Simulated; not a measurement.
# V$_{2}$CoO$_{6}$: settings compared

The command:

```bash
dft run input.yaml --threads 1 --pin off --max-ram 2560MiB --backend cpu --events-out ev --progress --plain --runs-dir out
```

input.yaml:

```yaml
crystal:
  lattice:
    - [0.0, 3.520802, 0.0]
    - [4.64489, -1.760401, 0.0]
    - [2.442702, 0.0, -6.185321]
  atoms:
    - { symbol: Co, position: [0.0, 0.0, 0.0] }
    - { symbol: V, position: [0.8148, 0.6126, 0.6554] }
    - { symbol: V, position: [0.2022, 0.3874, 0.3446] }
    - { symbol: O, position: [0.673, 0.308, 0.89] }
    - { symbol: O, position: [0.365, 0.692, 0.11] }
    - { symbol: O, position: [0.978, 0.93, 0.723] }
    - { symbol: O, position: [0.048, 0.07, 0.277] }
    - { symbol: O, position: [0.708, 0.384, 0.436] }
    - { symbol: O, position: [0.324, 0.616, 0.564] }
  symmetry: { tolerance: 0.0003 }
kpoints:
  mp_grid: { grid: [6, 6, 3], shift: [0, 0, 0] }
magnetization:
  spin_polarized: false
scf:
  occupations: { method: fermi_dirac }
hamiltonian:
  pseudopotentials: { kind: paw }
  xc: pbe
basis:
  ecutwfc: 420
output:
  forces: true
  stress: true
  eigenvalues: true
  write_density: true
  write_potential: true
  elf: true
  volumetric_format: npy
```

Origin of the cell: a database entry, scaled a little.

The smearing width isn't typed, so it takes its default of 0.1 eV.

Output of this run (shortened):

```
Pseudopotentials: kind: paw
Pseudopotential: Co, paw, valence charge 17, recommended cutoff 420 eV (normal), Co.paw
Pseudopotential: V, paw, valence charge 13, recommended cutoff 420 eV (normal), V.paw
Pseudopotential: O, paw, valence charge 6, recommended cutoff 420 eV (normal), O.paw
Functional definition: PBE
  exchange = pbe_x(kappa = kappa, mu = beta*pi^2/3)
  correlation = pbe_c(beta = beta)
Crystal: 9 atoms, lattice volume = 101.153 Å³
Basis set: ecut = 420 eV, 1969 PW (Γ), exchange–correlation on 48×72×90 points (8 copies of the dense FFT grid, shifted against one another)
Bands: 49, of which v1, the nominal top of the filled ones, is band 40 counted from 1 (39 counted from 0)
Symmetry: 2 space group operations
Space group: C2 (ITA 5), of the structure as read, at distance tolerance 1.4e-3 Å
[… 7 lines left out …]
Initial density: superposition of atomic densities (neutral atoms: chi_scale 0, normalization atom), corrected by the library's trained network
Functional: x = pbe(κ = 0.804, μ = 0.219515), c = pbe(β = 0.066725)
SCF iter   1: F=—  HF=-14357.502967 eV  Δρ=1.12e-2  dr2=4.67e-2
SCF iter   2: F=—  HF=-14357.518737 eV  Δρ=1.46e-2  dr2=1.27e-1
SCF iter   3: F=—  HF=-14357.498475 eV  Δρ=3.46e-3  dr2=7.24e-3
SCF iter   4: F=—  HF=-14357.498236 eV  Δρ=2.67e-3  dr2=5.01e-3
SCF iter   5: F=—  HF=-14357.497936 eV  Δρ=1.60e-3  dr2=2.24e-3
SCF iter   6: F=—  HF=-14357.497859 eV  Δρ=4.10e-4  dr2=3.61e-5
SCF iter   7: F=—  HF=-14357.497845 eV  Δρ=2.27e-4  dr2=3.15e-5
SCF iter   8: F=—  HF=-14357.497843 eV  Δρ=6.19e-5  dr2=2.91e-6
SCF iter   9: F=-14357.497843 eV  HF=-14357.497843 eV  Δρ=9.43e-6  dr2=2.89e-8
SCF 1 converged in 9 iterations: F = -14357.497843 eV  dr2 = 2.89e-8
SCF converged after 9 iterations
Free energy (F): -14357.497843 eV
Harris-Foulkes:  -14357.497843 eV  (|F-HF|=4.98e-9)
Internal energy: -14357.305520 eV  (E = F + TS)
E sigma→0 (E₀):  -14357.401681 eV
Entropy (-TS):   -0.192323 eV (-21.369 meV/atom)
Fermi energy:    8.285460 eV
--- Per-component energies (eV) ---
  E_band       = -989.091184
  E_kinetic    = 2159.108718
  E_local      = -8665.492798  (includes V_loc(G=0)·N_el)
  E_nonlocal   = 647.417030
  E_hartree    = 3523.382109
  E_xc         = -855.406773
  E_vxc        = -1090.940442  (∫ρ·V_xc dr)
  E_paw        = -4681.806428  (= ΣΔE_a)
  E_vpaw       = -1085.961623  (= ΣTr[D̂ρ^β])
  E_aug_tail   = 0.015126  (compensation charges beyond the density's cutoff)
  E_ewald      = -6484.522502
  E_smearing   = -0.192323  (= −TS)
  Σ components = -14357.497843   (vs F -14357.497843, Δ=0.00e0)
--- Forces (eV/Å), atoms counted from 1 ---
  atom   1  Co     0.000000     0.033507     0.000000
  atom   2  V      0.068184     0.301605     0.436147
  atom   3  V     -0.068184     0.301605    -0.436147
  atom   4  O     -0.960372     0.001107    -0.789752
  atom   5  O      0.960372     0.001107     0.789752
  atom   6  O      0.836555    -0.073204    -1.083182
  atom   7  O     -0.836555    -0.073204     1.083182
  atom   8  O      0.004527    -0.246260     0.160569
  atom   9  O     -0.004527    -0.246260    -0.160569
  max |Σ_I F_I| component: 6.93e-7 eV/Å
--- Stress (GPa, compression-positive) ---
       -0.675517      -0.000000       3.033725
       -0.000000      -6.291605       0.000000
        3.033725       0.000000      -3.326000
  P = ⅓ Tr σ = -3.4310 GPa (-34.310 kbar)
```

The same input was run again with these changes:

1. `kpoints.mp_grid.shift` [0, 0, 0] → [0.5, 0.5, 0.5]; `scf.lower_state_search` default → standard; `hamiltonian.dispersion` default → d3bj
2. `scf.convergence.dr2_threshold` default → 1.0e-06; `basis.ecutrho_ratio` default → 12
3. `scf.eigensolver.kind` default → davidson; `basis.precision` default → f64; `scf.lower_state_search` default → light
4. `hamiltonian.hubbard` default → { sites: [{ species: Co, l: d, u_eff: 4.0 }], double_counting: fll }; `scf.occupations.method` fermi_dirac → tetrahedron; `magnetization` { spin_polarized: false } → { spin_polarized: true } (starts: small); typed moments: Co1 0.2, V2 0.2, V3 0.2, O4 0.2, O5 0.2, O6 0.2, O7 0.2, O8 0.2, O9 0.2

```json
{"run": "base", "end": "converged", "SCF iterations": "9", "P (GPa)": "-3.43", "max force component (eV/Å)": "1.083", "moment (μB)": "–", "ΔE(σ→0) (meV/atom)": "0"}
{"run": "1", "end": "converged", "SCF iterations": "9", "P (GPa)": "-6.20", "max force component (eV/Å)": "1.082", "moment (μB)": "–", "ΔE(σ→0) (meV/atom)": "–"}
{"run": "2", "end": "converged", "SCF iterations": "9", "P (GPa)": "-3.43", "max force component (eV/Å)": "1.083", "moment (μB)": "–", "ΔE(σ→0) (meV/atom)": "-0.01"}
{"run": "3", "end": "converged", "SCF iterations": "9", "P (GPa)": "-3.43", "max force component (eV/Å)": "1.083", "moment (μB)": "–", "ΔE(σ→0) (meV/atom)": "0.00"}
{"run": "4", "end": "converged", "SCF iterations": "47", "P (GPa)": "-0.61", "max force component (eV/Å)": "0.362", "moment (μB)": "1.00", "ΔE(σ→0) (meV/atom)": "–"}
```

Energies are compared only where functional, datasets, charge and starting cell are the same.

Caveats of the base run: no spin polarisation, so a magnetic state may lie lower; the k mesh is coarse if the cell is a metal.

Run 1: the k mesh keeps only part of the crystal's symmetry.
Run 2: the SCF threshold is loose for forces.
Run 4: forces and stress under tetrahedra may miss the slope of the energy; one start, so the magnetic state may not be the lowest.

Time of the base run: 21 s of wall time on 1 CPU thread(s) of a shared host, from the program's own first density.
